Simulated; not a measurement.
**Structures of ZnCdTe2: which is lowest?**

Plane-wave DFT with scalar-relativistic PAW potentials, cutoff 420 eV, Γ-centred meshes chosen by cell and gap, Gaussian smearing with energies taken to zero width. Every cell was relaxed (cell and atoms) in a run of its own, within the symmetry of its start. Functional: PBE.

Relaxed structures (starts from databases or built by putting these elements on another compound's sites):
A. R3m, 4 atoms in the computed cell, a = 4.520 Å, c = 22.255 Å; sites (symmetry × multiplicity) Zn 3m × 3, Cd 3m × 3, Te 3m × 3 + 3m × 3; start: database
B. P3m1, 4 atoms in the computed cell, a = 4.510 Å, c = 7.456 Å; sites (symmetry × multiplicity) Zn 3m. × 1, Cd 3m. × 1, Te 3m. × 1 + 3m. × 1; start: built

Problem. Rank them by energy. Could pressure change the order?

Solution.
| structure | group | E − E(lowest) (meV/atom) | V (Å³/atom) | gap on mesh (eV) |
| --- | --- | --- | --- | --- |
| A | R3m | 0.0 | 32.81 | 0.62 |
| B | P3m1 | 5.0 | 32.83 | 0.62 |

A is lowest, 5 meV/atom under B. The two lowest differ in volume by under 3 %, too little for a first-order estimate of what pressure does to that pair (other pairs aren't weighed here); with rigid cells even 3 % in favour of the higher one would need about 1 GPa. Other structures may lie lower than all of these, and vibrations aren't counted.

Spin-orbit coupling is left out, which matters for the bands of heavy elements.

Time and hardware: two timed runs behind this (PBE cell relaxation; inputs of 4 atoms) needed 30 s of wall time each, on 1 to 2 threads of Arm Neoverse V1 or Intel Xeon at 2.8 GHz (Skylake/Cascade Lake). Launch command of the longer: `dft run input.yaml --threads 2 --pin off --max-ram 5120MiB --backend cpu --events-out ev --progress --plain --runs-dir out`. The hosts were shared, and the program was a development build.
